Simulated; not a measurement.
The system is ZrO2.

```
CELL_PARAMETERS angstrom
7.66609 0.00000 0.00000
0.00000 3.44779 0.00000
0.00000 0.00000 5.42584
ATOMIC_POSITIONS crystal
Zr 0.16957 0.75000 0.85605
Zr 0.66957 0.75000 0.64395
Zr 0.33043 0.25000 0.35605
Zr 0.83043 0.25000 0.14395
O 0.89002 0.75000 0.89155
O 0.64336 0.25000 0.86905
O 0.14336 0.25000 0.63095
O 0.39002 0.75000 0.60845
O 0.60998 0.25000 0.39155
O 0.85664 0.75000 0.36905
O 0.35664 0.75000 0.13095
O 0.10998 0.25000 0.10845
```

Measurements of this composition are mostly on another form, of space group No. 14.

| Property | Result |
| --- | --- |
| Program | unnamed code |
| Task | single point |
| Functional | PBE |
| Potentials or basis | built-in PAW |
| Cutoff | 420 eV (not typed: the program's choice for these potentials) |
| k mesh | 4 × 8 × 5 |
| Occupations | fermi-dirac, width 0.05 eV |
| Spin | no spin polarisation |

On this cell: pressure 3.3 GPa; largest force 0.083 eV/Å; band gap on the k mesh 4.15 eV, indirect (least direct gap 4.35 eV).

The same run follows on a disturbed copy (atoms moved at random, drawn with an rms of 0.05 Å):

```
Zr O
1.0
     7.66609    0.00000    0.00000
     0.00000    3.44779    0.00000
     0.00000    0.00000    5.42584
Zr O
4 8
Direct
  0.17592 0.74455 0.85687
  0.67949 0.75546 0.64158
  0.32871 0.25337 0.35042
  0.82811 0.24544 0.14441
  0.88676 0.74476 0.90159
  0.64258 0.23788 0.87366
  0.13764 0.23596 0.63846
  0.39251 0.74352 0.59691
  0.61416 0.24188 0.39151
  0.86239 0.75610 0.36415
  0.35829 0.75326 0.12556
  0.11158 0.25525 0.10927
```

What does the disturbed cell give?

The energy moves by +14.7 meV/atom; pressure 3.3 GPa; largest force 1.000 eV/Å; band gap on the k mesh 4.15 eV, indirect (least direct gap 4.25 eV).

Forces in eV/Å, atoms in the order of the input:
```
Zr  -0.739 -0.084 -0.461
Zr  -0.659 -0.403  0.185
Zr   0.012 -0.175  0.870
Zr   0.274  0.216 -0.276
O    0.497  0.033 -0.646
O   -0.166  0.398 -0.518
O    0.634  0.429 -0.643
O   -0.228 -0.001  0.340
O   -0.157  0.285  0.126
O   -0.019 -0.434  0.785
O    0.426 -0.060  0.077
O    0.125 -0.203  0.162
```

Stress tensor (GPa, compression positive):
```
 1.51 -1.00  0.79
-1.00  3.53 -0.42
 0.79 -0.42  4.85
```

Caveats: odd divisions of the mesh miss points on the zone boundary, where band edges often lie, so the gap on the mesh can be too wide.

A k mesh can miss the band edges.

Of two timed runs behind this (PBE single point; inputs of 12 atoms), the shorter took 4.9 s of wall time and the longer 16 s, on 4 threads of Arm Neoverse V2. Launch command: `dft run input.yaml --threads 4 --pin off --max-ram 11264MiB --backend cpu --events-out ev --progress --plain --runs-dir out`. The hosts were shared, and the program was a development build.
